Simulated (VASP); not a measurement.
# Al2O3 (P1) in VASP: convergence with ENCUT

Aim: find how far ENCUT must go before the results for Al2O3 settle, at PBE. This setting moves, with any that are tied to it; all else stays.

Everything below comes from runs of VASP 6.6.1. Logs are shortened: lines on timing, memory, paths and dates and some standing lists are left out, and cuts for length are marked.

## (1) The cell of the first run

The typed cell holds 5 atoms: a = 3.017 Å, b = 3.017 Å, c = 7.575 Å, α = 90.00°, β = 90.00°, γ = 120.00°.

The cell comes from a database or a generator and needn't be the stable form of this composition.

The cell isn't the ideal one: atoms moved at random, drawn with an rms of 0.02 Å.

## (2) With ENCUT 200 eV

INCAR

```
SYSTEM = Al2O3
ALGO = Normal ; EDIFF = 1E-6
ENCUT = 200 ; GGA = PE
ISIF = 2 ; ISMEAR = 0
LASPH = .True. ; LCHARG = .False.
LREAL = .False. ; LWAVE = .False.
NELM = 80 ; PREC = Accurate
SIGMA = 0.02
```

KPOINTS

```
k-points
0
Gamma
  7 7 3
  0 0 0
```

POSCAR

```
Al2O3
1.0
    3.0174825440      0.0000000000      0.0000000000
   -1.5087412720      2.6132165386      0.0000000000
    0.0000000000      0.0000000000      7.5746360022
Al O
2 3
Direct
   -0.0004680000      0.0051740000      0.7213130000
   -0.0067270000     -0.0023620000      0.2773420000
    0.0103670000      0.0020310000      0.4992870000
    0.6656180000      0.3297830000      0.7979090000
    0.3355850000      0.6673500000      0.1999560000
```

Potentials or basis: VASP PAW PBE potentials, release 64 (Al, O).

Launch:

```bash
$ cat potpaw_PBE.64/Al/POTCAR potpaw_PBE.64/O/POTCAR > POTCAR
$ mpirun -np 1 vasp_std > vasp.out
```

Run time: 9.6 s. Hardware: 1 thread of Intel Xeon Platinum 8488C (Sapphire Rapids), shared host; peak memory 0.12 GiB.

Results:

```yaml
Free_energy: -37.7008 eV
Largest_force: 0.726 eV/Å
Band_gap_on_the_k_mesh: 1.89 eV, indirect (least direct gap 1.94 eV)
```

## (3) With ENCUT 250 eV

Edit INCAR of step 2 so:

```diff
@@ -2,3 +2,3 @@
 ALGO = Normal ; EDIFF = 1E-6
-ENCUT = 200 ; GGA = PE
+ENCUT = 250 ; GGA = PE
 ISIF = 2 ; ISMEAR = 0
```

KPOINTS is that of step 2.

POSCAR is that of step 2.

Potentials or basis: VASP PAW PBE potentials, release 64 (Al, O).

Launch:

```bash
$ cat potpaw_PBE.64/Al/POTCAR potpaw_PBE.64/O/POTCAR > POTCAR
$ mpirun -np 1 vasp_std > vasp.out
```

Run time: 12 s. Hardware: 1 thread of Intel Xeon Platinum 8488C (Sapphire Rapids), shared host; peak memory 0.13 GiB.

Results:

| Item | Value |
| --- | --- |
| Free energy | -37.2832 eV |
| Largest force | 0.410 eV/Å |
| Band gap on the k mesh | 2.08 eV, indirect (least direct gap 2.11 eV) |

## (4) With ENCUT 300 eV

Edit INCAR of step 3 so:

```diff
@@ -2,3 +2,3 @@
 ALGO = Normal ; EDIFF = 1E-6
-ENCUT = 250 ; GGA = PE
+ENCUT = 300 ; GGA = PE
 ISIF = 2 ; ISMEAR = 0
```

KPOINTS is that of step 3.

POSCAR is that of step 3.

Launch:

```bash
$ cat potpaw_PBE.64/Al/POTCAR potpaw_PBE.64/O/POTCAR > POTCAR
$ mpirun -np 1 vasp_std > vasp.out
```

Run time: 21 s. Hardware: 1 thread of Intel Xeon Platinum 8488C (Sapphire Rapids), shared host; peak memory 0.14 GiB.

What came out:

| Property | Result |
| --- | --- |
| Free energy | -36.6323 eV |
| Largest force | 0.435 eV/Å |
| Band gap on the k mesh | 2.21 eV, indirect (least direct gap 2.24 eV) |

## (5) With ENCUT 350 eV

Edit INCAR of step 4 so:

```diff
@@ -2,3 +2,3 @@
 ALGO = Normal ; EDIFF = 1E-6
-ENCUT = 300 ; GGA = PE
+ENCUT = 350 ; GGA = PE
 ISIF = 2 ; ISMEAR = 0
```

KPOINTS is that of step 4.

POSCAR is that of step 4.

Launch:

```bash
$ cat potpaw_PBE.64/Al/POTCAR potpaw_PBE.64/O/POTCAR > POTCAR
$ mpirun -np 1 vasp_std > vasp.out
```

Wall time 21 s (1 thread of Intel Xeon Platinum 8488C (Sapphire Rapids), shared host); peak memory 0.15 GiB.

Results:

```
Free energy            : -36.3511 eV
Largest force          : 0.429 eV/Å
Band gap on the k mesh : 2.23 eV, direct
```

## (6) With ENCUT 400 eV

Edit INCAR of step 5 so:

```diff
@@ -2,3 +2,3 @@
 ALGO = Normal ; EDIFF = 1E-6
-ENCUT = 350 ; GGA = PE
+ENCUT = 400 ; GGA = PE
 ISIF = 2 ; ISMEAR = 0
```

KPOINTS is that of step 5.

POSCAR is that of step 5.

Potentials or basis: VASP PAW PBE potentials, release 64 (Al, O).

Launch:

```bash
$ cat potpaw_PBE.64/Al/POTCAR potpaw_PBE.64/O/POTCAR > POTCAR
$ mpirun -np 1 vasp_std > vasp.out
```

It took 28 s on 1 thread of Intel Xeon Platinum 8488C (Sapphire Rapids), shared host; peak memory 0.17 GiB.

Results:

```yaml
Free_energy: -36.2505 eV
Largest_force: 0.418 eV/Å
Band_gap_on_the_k_mesh: 2.24 eV, direct
```

## (7) With ENCUT 450 eV

Edit INCAR of step 6 so:

```diff
@@ -2,3 +2,3 @@
 ALGO = Normal ; EDIFF = 1E-6
-ENCUT = 400 ; GGA = PE
+ENCUT = 450 ; GGA = PE
 ISIF = 2 ; ISMEAR = 0
```

KPOINTS is that of step 6.

POSCAR is that of step 6.

Launch:

```bash
$ cat potpaw_PBE.64/Al/POTCAR potpaw_PBE.64/O/POTCAR > POTCAR
$ mpirun -np 1 vasp_std > vasp.out
```

Wall time 36 s (1 thread of Intel Xeon Platinum 8488C (Sapphire Rapids), shared host); peak memory 0.19 GiB.

Results:

```yaml
Free_energy: -36.1994 eV
Largest_force: 0.414 eV/Å
Band_gap_on_the_k_mesh: 2.24 eV, direct
```

## (8) With ENCUT 500 eV

Edit INCAR of step 7 so:

```diff
@@ -2,3 +2,3 @@
 ALGO = Normal ; EDIFF = 1E-6
-ENCUT = 450 ; GGA = PE
+ENCUT = 500 ; GGA = PE
 ISIF = 2 ; ISMEAR = 0
```

KPOINTS is that of step 7.

POSCAR is that of step 7.

Launch:

```bash
$ cat potpaw_PBE.64/Al/POTCAR potpaw_PBE.64/O/POTCAR > POTCAR
$ mpirun -np 1 vasp_std > vasp.out
```

Wall time 35 s (1 thread of Intel Xeon Platinum 8488C (Sapphire Rapids), shared host); peak memory 0.2 GiB.

Results:

- Free energy: -36.1845 eV
- Pressure: 0.0 GPa
- Largest force: 0.413 eV/Å
- Band gap on the k mesh: 2.24 eV, direct

## (9) With ENCUT 600 eV

Edit INCAR of step 8 so:

```diff
@@ -2,3 +2,3 @@
 ALGO = Normal ; EDIFF = 1E-6
-ENCUT = 500 ; GGA = PE
+ENCUT = 600 ; GGA = PE
 ISIF = 2 ; ISMEAR = 0
```

KPOINTS is that of step 8.

POSCAR is that of step 8.

Potentials or basis: VASP PAW PBE potentials, release 64 (Al, O).

Launch:

```bash
$ cat potpaw_PBE.64/Al/POTCAR potpaw_PBE.64/O/POTCAR > POTCAR
$ mpirun -np 1 vasp_std > vasp.out
```

Wall time 42 s (1 thread of Intel Xeon Platinum 8488C (Sapphire Rapids), shared host); peak memory 0.22 GiB.

Results:

```yaml
Free_energy: -36.1938 eV
Pressure: -0.2 GPa
Largest_force: 0.413 eV/Å
Band_gap_on_the_k_mesh: 2.24 eV, direct
```

## (10) With ENCUT 800 eV

Edit INCAR of step 9 so:

```diff
@@ -2,3 +2,3 @@
 ALGO = Normal ; EDIFF = 1E-6
-ENCUT = 600 ; GGA = PE
+ENCUT = 800 ; GGA = PE
 ISIF = 2 ; ISMEAR = 0
```

KPOINTS is that of step 9.

POSCAR is that of step 9.

Potentials or basis: VASP PAW PBE potentials, release 64 (Al, O).

Launch:

```bash
$ cat potpaw_PBE.64/Al/POTCAR potpaw_PBE.64/O/POTCAR > POTCAR
$ mpirun -np 1 vasp_std > vasp.out
```

OUTCAR:

```text
SYSTEM = Al2O3
   EDIFF = 1E-6
   ENCUT = 800
   GGA = PE
   ISIF = 2
   ISMEAR = 0
   LASPH = .True.
   LREAL = .False.
   NELM = 80
   PREC = Accurate

 ion  position               nearest neighbor table
   1  1.000  0.005  0.721-   3 1.68   4 1.82   4 1.83   4 1.86   2 3.36
   2  0.993  0.998  0.277-   3 1.68   5 1.82   5 1.85   5 1.85   1 3.36
   3  0.010  0.002  0.499-   2 1.68   1 1.68
   4  0.666  0.330  0.798-   1 1.82   1 1.83   1 1.86
   5  0.336  0.667  0.200-   2 1.82   2 1.85   2 1.85

  LATTYP: Found a hexagonal cell.
 ALAT       =     3.0174825440
 C/A-ratio  =     2.5102501478

  Lattice vectors:

 A1 = (   3.0174825440,   0.0000000000,   0.0000000000)
 A2 = (  -1.5087412720,   2.6132165386,   0.0000000000)
 A3 = (   0.0000000000,   0.0000000000,   7.5746360022)

Analysis of symmetry for initial positions (statically):
=====================================================================
 Subroutine PRICEL returns:
 Original cell was already a primitive cell.

 Routine SETGRP: Setting up the symmetry group for a
 hexagonal supercell.

 Subroutine GETGRP returns: Found  1 space group operations
 (whereof  1 operations were pure point group operations)
 out of a pool of 24 trial point group operations.

The static configuration has the point symmetry C_1 .

Analysis of symmetry for dynamics (positions and initial velocities):
=====================================================================
 Subroutine PRICEL returns:
 Original cell was already a primitive cell.

 Routine SETGRP: Setting up the symmetry group for a
 hexagonal supercell.

 Subroutine GETGRP returns: Found  1 space group operations
 (whereof  1 operations were pure point group operations)
 out of a pool of 24 trial point group operations.

The dynamic configuration has the point symmetry C_1 .

 Subroutine INISYM returns: Found  1 space group operations
 (whereof  1 operations are pure point group operations),
 and found     1 'primitive' translations

----------------------------------------------------------------------------------------

                                     Primitive cell

  volume of cell :      59.7285

  direct lattice vectors                    reciprocal lattice vectors
     3.017482544  0.000000000  0.000000000     0.331402083  0.191335082  0.000000000
    -1.508741272  2.613216539  0.000000000     0.000000000  0.382670163  0.000000000
     0.000000000  0.000000000  7.574636002     0.000000000  0.000000000  0.132019545

  length of vectors
[... 86 lines left out ...]
   ENCUT  =  800.0 eV  58.80 Ry    7.67 a.u.   6.96  6.96 17.47*2*pi/ulx,y,z
   NELM   =     80;   NELMIN=  2; NELMDL= -5     # of ELM steps
   EDIFF  = 0.1E-05   stopping-criterion for ELM
   LREAL  =      F    real-space projection
   EDIFFG = 0.1E-04   stopping-criterion for IOM
   NSW    =      0    number of steps for IOM
   IBRION =     -1    ionic relax: 0-MD 1-quasi-New 2-CG
   NFREE  =      0    steps in history (QN), initial steepest desc. (CG)
   ISIF   =      2    stress and relaxation
   ISYM   =      2    0-nonsym 1-usesym 2-fastsym
   POTIM  = 0.5000    time-step for ionic-motion
   TEBEG  =    0.0;   TEEND  =   0.0 temperature during run
   PSTRESS=    0.0 pullay stress
   NELECT =      24.0000    total number of electrons
   NUPDOWN=      -1.0000    fix difference up-down
   EMIN   =  10.00;   EMAX   =-10.00  energy-range for DOS
   EFERMI =   0.00;   METHOD = LEGACY
   ISMEAR =     0;   SIGMA  =   0.02  broadening in eV -4-tet -1-fermi 0-gaus
   EFERMI_NEDOS =   21; number of points for ismear=-14 and -15
   IALGO  =     38    algorithm
   IMIX   =      4    mixing-type and parameters
     AMIX     =   0.40;   BMIX     =  1.00
     AMIX_MAG =   1.60;   BMIX_MAG =  1.00
  volume/ion in A,a.u.               =      11.95        80.61
  Fermi-wavevector in a.u.,A,eV,Ry     =   1.208049  2.282882 19.856107  1.459383
  Thomas-Fermi vector in A             =   2.343669
   LORBIT       =      0    0 simple, 1 ext, 2 COOP (PROOUT), +10 PAW based schemes
   GGA     = PE    functional components
   LHFCALC =     F    Hartree Fock is set to
   AEXX    =    0.0000 exact exchange contribution
   IVDW    =     0    specifies the selected vdW correction
   LEPSILON=     F    determine dielectric tensor
   LRPA    =     F    only Hartree local field effects (RPA)
 non-spin polarized calculation
 Gauss-broadening in eV      SIGMA  =   0.02
  energy-cutoff  :      800.00
  volume of cell :       59.73
 maximum number of plane-waves:      3082
   NGX = 13   NGY = 13   NGZ = 35

 number of electron      24.0000001 magnetization

 Free energy of the ion-electron system (eV)
  ---------------------------------------------------
  ext. energy  EPLUGINS =         0.00000000
  ---------------------------------------------------
  free energy    TOTEN  =       -36.21069178 eV

  energy without entropy =      -36.21069178  energy(sigma->0) =      -36.21069178

 E-fermi :   4.0780     XC(G=0):  -9.6927

 val. band max:        3.9057763615   @ k =   0.0000   0.0000   0.0000
 cond. band min:       6.1486781055   @ k =   0.0000   0.0000   0.0000
 fundamental gap:      2.2429017440
 Fermi energy:         4.0779757076

 k-point     1 :       0.0000    0.0000    0.0000
  band No.  band energies     occupation
      1     -15.8030      2.00000
      2     -15.6165      2.00000
      3     -12.9628      2.00000
      4      -1.9682      2.00000
      5      -0.6455      2.00000
      6       0.0060      2.00000
[... 433 lines left out ...]
      3     -12.4987      2.00000
      4      -2.8439      2.00000
      5      -2.6037      2.00000
      6      -1.9099      2.00000
[... 8 lines left out ...]
     15      11.4541      0.00000
     16      13.9121      0.00000

 [... further k-points ...]

------------------------ aborting loop because EDIFF is reached ----------------------------------------

  FORCE on cell =-STRESS in cart. coord.  units (eV):
  Direction    XX          YY          ZZ          XY          YZ          ZX
  --------------------------------------------------------------------------------------
  -------------------------------------------------------------------------------------
  Total        0.1607509     -0.2918439      0.1079435      0.0758220      0.2530666      0.0894415
  in kB        4.3120324     -7.8285129      2.8955113      2.0338742      6.7883397      2.3992083
  external PRESSURE =      -0.2069897 kB  Pullay stress =       0.0000000 kB

 VOLUME and BASIS-vectors are now :
 -----------------------------------------------------------------------------
  energy-cutoff  :      800.00
  volume of cell :       59.73
      direct lattice vectors                 reciprocal lattice vectors
     3.017482544  0.000000000  0.000000000     0.331402083  0.191335082  0.000000000
    -1.508741272  2.613216539  0.000000000     0.000000000  0.382670163  0.000000000
     0.000000000  0.000000000  7.574636002     0.000000000  0.000000000  0.132019545

 POSITION                                       TOTAL-FORCE (eV/Angst)
 -----------------------------------------------------------------------------------
      3.00826      0.01352      5.46368         0.155954     -0.284916     -0.256365
      1.49201      2.60704      2.10076         0.289982      0.111815      0.206202
      0.02822      0.00531      3.78192        -0.011685     -0.009591     -0.006976
      1.51093      0.86179      6.04387        -0.147347      0.296233      0.096980
      0.00576      1.74393      1.51459        -0.286905     -0.113541     -0.039841
 -----------------------------------------------------------------------------------
    total drift:                               -0.000011     -0.000045      0.000326

  FREE ENERGIE OF THE ION-ELECTRON SYSTEM (eV)
  ---------------------------------------------------
  free  energy   TOTEN  =       -36.2106917751 eV

  energy  without entropy=      -36.2106917751  energy(sigma->0) =      -36.21069178
```

Wall time 78 s (1 thread of Intel Xeon Platinum 8488C (Sapphire Rapids), shared host); peak memory 0.28 GiB.

Results:

```yaml
Free_energy: -36.2107 eV
Pressure: 0.0 GPa
Largest_force: 0.414 eV/Å
Band_gap_on_the_k_mesh: 2.24 eV, direct
```

## (11) Result

```tsv
ENCUT	energy less the tightest run, at zero smearing (meV/atom)	largest force (eV/Å)	gap on the mesh (eV)	SCF cycles	CPU time (s)	peak memory (GiB)
200 eV	-298.02	0.726	1.886	13	9.2	0.12
250 eV	-214.50	0.410	2.075	14	11	0.13
300 eV	-84.32	0.435	2.215	14	21	0.14
350 eV	-28.09	0.429	2.227	14	20	0.15
400 eV	-7.97	0.418	2.242	14	28	0.17
450 eV	2.26	0.414	2.241	14	35	0.19
500 eV	5.24	0.413	2.240	14	34	0.2
600 eV	3.37	0.413	2.240	14	42	0.22
800 eV	0.00	0.414	2.243	14	78	0.28
```

Against the tightest run, the largest force stays within 0.005 eV/Å from 400 eV on; the gap on the mesh stays within 0.01 eV from 400 eV on. Not settled before the last step: the energy (to 1 meV/atom). The tightest run that finished is the yardstick and may itself not be fully converged.
